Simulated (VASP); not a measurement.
# TiS₂: relaxation with set parts of the cell free, by dispersion and free to move

TiS₂, P1 (no. 1), 3 atoms in the cell.

| Dispersion | Free to move | Volume (Å³/atom) | Pressure in a fresh run at the final cell (GPa) | Pressure printed at the end of the relaxation (GPa) | Ionic steps, all stages | Electronic steps, all stages |
|---|---|---|---|---|---|---|
| none | atoms | 19.449 | 0.48 | 0.48 | 12 | 95 |
| none | atoms, shape and volume | 20.991 | 0.06 | 0.07 | 28 | 235 |
| none | atoms and shape at fixed volume | 19.449 | 1.29 | 1.29 | 15 | 114 |
| none | shape alone | 19.449 | -0.84 | -0.82 | 10 | 84 |
| none | shape and volume | 19.274 | 0.01 | 0.03 | 11 | 97 |
| none | volume alone | 19.280 | 0.00 | 0.00 | 5 | 67 |
| none | atoms and volume | 19.674 | 0.00 | 0.02 | 16 | 140 |
| none | atoms and the z components of the lattice | 21.086 | -0.30 | -0.30 | 39 | 287 |
| none | atoms and the x and y components of the lattice | 19.425 | 0.56 | 0.56 | 18 | 139 |
| none | atoms and the y and z components of the lattice | 21.226 | 0.00 | 0.00 | 54 | 386 |
| D3(BJ) | atoms | 19.449 | -2.81 | -2.81 | 12 | 95 |
| D3(BJ) | atoms, shape and volume | 17.900 | -0.03 | 0.00 | 21 | 176 |
| D3(BJ) | atoms and shape at fixed volume | 19.449 | -2.01 | -2.01 | 15 | 115 |
| D3(BJ) | atoms and volume | 17.973 | -0.02 | -0.02 | 22 | 195 |
| D3(BJ) | atoms and the z components of the lattice | 18.541 | -2.11 | -2.11 | 19 | 163 |
| D3(BJ) | atoms and the x and y components of the lattice | 18.345 | -0.31 | -0.31 | 19 | 163 |
| D3(BJ) | atoms and the y and z components of the lattice | 18.133 | -0.84 | -0.84 | 25 | 203 |

Limits: the start was distorted on purpose (random strain, atoms moved at random), so the space group given is the start's and not the crystal's; rows 1, 2, 3, 4, 5, 6, 7, 8, 9, 10: the crystal is layered and the functional holds no dispersion, so the layer spacing and the volume aren't physical.

## Input of the first row

INCAR.step1:
```
SYSTEM = TiS2
PREC = Accurate
ENCUT = 400
EDIFF = 1E-6
ISMEAR = 0
SIGMA = 0.05
LREAL = .False.
LASPH = .True.
NELM = 100
ALGO = Normal
LWAVE = .False.
LCHARG = .False.
IBRION = 2
NSW = 80
ISIF = 2
EDIFFG = -0.01
POTIM = 0.5
ISYM = 0
KPAR = 4
```

INCAR.step3, as INCAR.step1 but for:
```
- IBRION = 2
- NSW = 80
- EDIFFG = -0.01
- POTIM = 0.5
+ NSW = 0
```

KPOINTS:
```
k-points
0
Gamma
  6 6 3
```

POSCAR.step1:
```
TiS2
1.0
    3.4237910000     -0.0082150000     -0.0035230000
   -1.7190100000      2.9857380000      0.0169420000
   -0.0058810000      0.0292580000      5.7157620000
Ti S
1 2
Direct
    0.0118300000      0.0008170000     -0.0004060000
    0.6568330000      0.3354590000      0.7505350000
    0.3313370000      0.6637240000      0.2498710000
```

POSCAR.step3:
```
TiS2
1.0
    3.4237910000     -0.0082150000     -0.0035230000
   -1.7190100000      2.9857380000      0.0169420000
   -0.0058810000      0.0292580000      5.7157620000
Ti S
1 2
Direct
    0.0156531459      0.0003569220      0.0000161292
    0.6618659439      0.3396005980      0.7540196111
    0.3224809102      0.6600424801      0.2459642597
```

Commands (each step's output is kept before the next begins):
```
cat potpaw_PBE.64/Ti_sv/POTCAR potpaw_PBE.64/S/POTCAR > POTCAR
cp INCAR.step1 INCAR
cp POSCAR.step1 POSCAR
mpirun -np 4 vasp_std > vasp.out
cp CONTCAR POSCAR
mpirun -np 4 vasp_std > vasp.out
cp CONTCAR POSCAR
cp INCAR.step3 INCAR
cp POSCAR.step3 POSCAR
mpirun -np 4 vasp_std > vasp.out
```

Changes of the last row against the first:
```
(step 1)
- NSW = 80
- ISIF = 2
+ GGA = PE
+ IVDW = 12
+ NSW = 60
+ ISIF = 3
+ LATTICE_CONSTRAINTS = .FALSE. .TRUE. .TRUE.
(step 2)
- NSW = 80
- ISIF = 2
+ GGA = PE
+ IVDW = 12
+ NSW = 60
+ ISIF = 3
+ LATTICE_CONSTRAINTS = .FALSE. .TRUE. .TRUE.
(step 3)
+ GGA = PE
+ IVDW = 12
```

VASP 6.6.1 took 46 s on 4 cores (Intel Xeon 6975P-C (Granite Rapids)), a shared host.
